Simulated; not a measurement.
A plane-wave DFT run (scalar-relativistic PAW potentials unless the input names others): input and command.

```yaml
crystal:
  lattice:
    - [4.6393552032, 0.0, 0.0]
    - [-2.3196776016, 4.0177994631, 0.0]
    - [0.0, 0.0, 25.6290309069]
  atoms:
    - { symbol: Ta, position: [0.6666666667, 0.3333333333, 0.3316551465] }
    - { symbol: Ta, position: [0.3333333333, 0.6666666667, 0.3686056039] }
    - { symbol: Ta, position: [0.0, 0.0, 0.4055560613] }
    - { symbol: Ta, position: [0.6666666667, 0.3333333333, 0.4425065188] }
    - { symbol: Ta, position: [0.3333333333, 0.6666666667, 0.4754434917] }
    - { symbol: Ta, position: [0.0, 0.0, 0.5189106425] }
    - { symbol: Ta, position: [0.6666666667, 0.3333333333, 0.5509034493] }
    - { symbol: Ta, position: [0.3333333333, 0.6666666667, 0.5769220716] }
    - { symbol: K, position: [1.0, 1.0, 0.6963889592] }
basis:
  ecutwfc: 420
  ecutrho_ratio: 0
kpoints:
  mp_grid: { grid: [6, 6, 1] }
hamiltonian:
  xc: pbesol
scf:
  occupations: { method: gaussian, width: 0.1 }
  max_iter: 80
output:
  forces: true
  eigenvalues: true
  stress: true
efield:
  axis: 3
  dipole_correction: true
  ramp_width: 0.04
```

```bash
dft run input.yaml --threads 2 --pin off --max-ram 5120MiB --backend cpu --events-out ev --progress --plain --runs-dir out
```

**Question.** What is wrong with this input?

**Answer.** The program refuses it, because of a density cutoff too low for products of the waves, which reach up to 4 times the waves' cutoff (basis.ecutrho_ratio: not typed → 0). Without that key it is accepted.

Abridged log:
```
Error: invalid value for `basis.ecutrho_ratio`: must be in [1, 1024]; got 0
```